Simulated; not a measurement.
Crystal: MnIr.

```
CELL_PARAMETERS angstrom
1.32460 0.76476 4.23986
-1.32460 0.76476 4.23986
0.00000 -1.52951 4.23986
ATOMIC_POSITIONS crystal
Ir 0.00000 0.00000 0.00000
Mn 0.50000 0.50000 0.50000
```

The cell comes from a database or a generator and needn't be the stable form of this composition.

Base run:

```yaml
Program: an electronic-structure code
Functional: PBEsol
Potentials_or_basis: all-electron LAPW, scalar-relativistic
Cutoff: 300 eV
Density_cutoff: 1201 eV
Basis_error_allowed: 0.001 eV/atom
k_mesh: 12 × 12 × 12
Occupations: fermi-dirac, width 0.05 eV
Spin: collinear spin, ferromagnetic start
Starting_moments: "[0.6, 4.0] μB"
Hubbard_terms: Ir d U = 2 eV, Mn d U = 2 eV
```

Its results: band gap on the k mesh none (metal or under the smearing width); pressure 23.6 GPa; net moment 3.65 μB per cell; site moments Ir +0.01; Mn +3.59 μB.

**Question.** The run is repeated on the same cell with these changes: hubbard terms from Ir d U = 2 eV, Mn d U = 2 eV to Ir d U = 6 eV, Mn d U = 6 eV. What comes out?

**Answer.** Band gap on the k mesh none (metal or under the smearing width); pressure 48.1 GPa; net moment 4.87 μB per cell; site moments Ir +0.36; Mn +4.40 μB.

Caveats: the magnetic state may not be the lowest; U is the effective U less J, on atomic orbitals that reach past the spheres; the U is typed as a test and isn't derived for this compound; the pressure on the cell as given is tens of GPa (some runs).

Not every run made on this cell is shown here.

Of two timed runs behind this (inputs of 2 atoms), the shorter took 8.1 min of wall time and the longer 14 min, on 2 threads of Arm Neoverse V1. Launch command: `dft run input.yaml --threads 2 --pin off --max-ram 6144MiB --backend cpu --events-out ev --progress --plain --runs-dir out`. The hosts were shared with other jobs. The program was a development build.
